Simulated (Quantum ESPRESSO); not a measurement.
**MoSe2: equation of state with LDA**

The system is MoSe2.

```
CELL_PARAMETERS angstrom
1.66007 0.95844 6.85979
-1.66007 0.95844 6.85979
0.00000 -1.91688 6.85979
ATOMIC_POSITIONS crystal
Mo 0.66676 0.66676 0.66676
Se 0.25306 0.25306 0.25306
Se 0.41384 0.41384 0.41384
```

Measurements of this composition are mostly on another form, of space group No. 194.

```json
{"Program": "Quantum ESPRESSO 7.5", "Task": "equation of state", "Functional": "LDA", "Potentials or basis": "GBRV 1.5 LDA", "Cutoff": "612 eV", "Density cutoff": "4898 eV", "k mesh": "9 × 9 × 9", "Occupations": "fermi-dirac, width 0.05 eV", "Spin": "no spin polarisation"}
```

```yaml
Equilibrium_volume: 20.90 Å³/atom
Bulk_modulus_at_fixed_shape_and_positions: 131 GPa
Pressure_derivative_of_the_bulk_modulus: 4.5
```

Energy against volume, from the lowest point:
```
volume (Å³/atom)  energy (meV/atom)
          20.519               2.92
          20.956               0.00
          21.392               4.45
          21.829              15.46
          22.265              32.32
          22.702              54.40
          23.139              81.12
```

All runs of the series together: 8.5 min on 2 threads of Intel(R) Xeon(R) 6975P-C (Granite Rapids) (shared host).

Caveat: the cell was scaled at fixed shape and fractional positions, which overstates the stiffness of a crystal with free parameters, most of all of layers and chains.
